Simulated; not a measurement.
Wanted: the native input for a run.

- Task: band structure
- Functional: r2SCAN
- Potentials or basis: all-electron LAPW, scalar-relativistic
- Cutoff: 292 eV (chosen from the basis error)
- Basis error allowed: 0.002 eV/atom
- k mesh: 7 × 7 × 5
- Occupations: fermi-dirac, width 0.05 eV
- Spin: no spin polarisation

The system is Zn2SeS.

```
Se Zn S
1.0
     3.90929    0.00000    0.00000
     0.00000    3.90929    0.00000
     0.00000    0.00000    5.52212
Se Zn S
1 2 1
Direct
  0.00000 0.00000 0.50000
  0.00000 0.50000 0.23694
  0.50000 0.00000 0.76306
  0.50000 0.50000 0.00000
```

The cell comes from a database or a generator and needn't be the stable form of this composition.

These files were run (other wordings do the same):

input.yaml

```yaml
crystal:
  lattice:
    - [3.90928706, 0.0, 0.0]
    - [0.0, 3.90928706, 0.0]
    - [0.0, 0.0, 5.52211514]
  atoms:
    - { symbol: Se, position: [0.0, 0.0, 0.5] }
    - { symbol: Zn, position: [0.0, 0.5, 0.23693637] }
    - { symbol: Zn, position: [0.5, 0.0, 0.76306363] }
    - { symbol: S, position: [0.5, 0.5, 0.0] }
kpoints:
  mp_grid: { grid: [7, 7, 5] }
  band_path:
    path:
      - [0.0, 0.0, 0.0]
      - [0.0, 0.5, 0.0]
      - [0.5, 0.5, 0.0]
      - [0.0, 0.0, 0.0]
      - [0.0, 0.0, 0.5]
      - [0.0, 0.5, 0.5]
      - [0.5, 0.5, 0.5]
      - [0.0, 0.0, 0.5]
    npoints: 10
scf:
  occupations: { method: fermi_dirac, width: 0.05 }
hamiltonian:
  xc: r2scan
  pseudopotentials: { kind: all_electron, lapw: { basis_error: 0.002 } }
output:
  forces: true
  stress: true
  eigenvalues: true
```

Potentials or basis: all-electron LAPW, scalar-relativistic.

The run is started by

```console
$ dft run input.yaml --threads 2 --pin off --max-ram 8192MiB --backend cpu --events-out ev --progress --plain --runs-dir out
```

It gave:

```yaml
Pressure: 0.1 GPa
Largest_force: 0.006 eV/Å
Band_gap_on_the_k_mesh: 2.18 eV, direct
Band_gap_along_the_path: 2.18 eV, direct
```

It took 49 s on 2 threads of Arm Neoverse V2, on a shared host, peak memory 0.55 GiB.
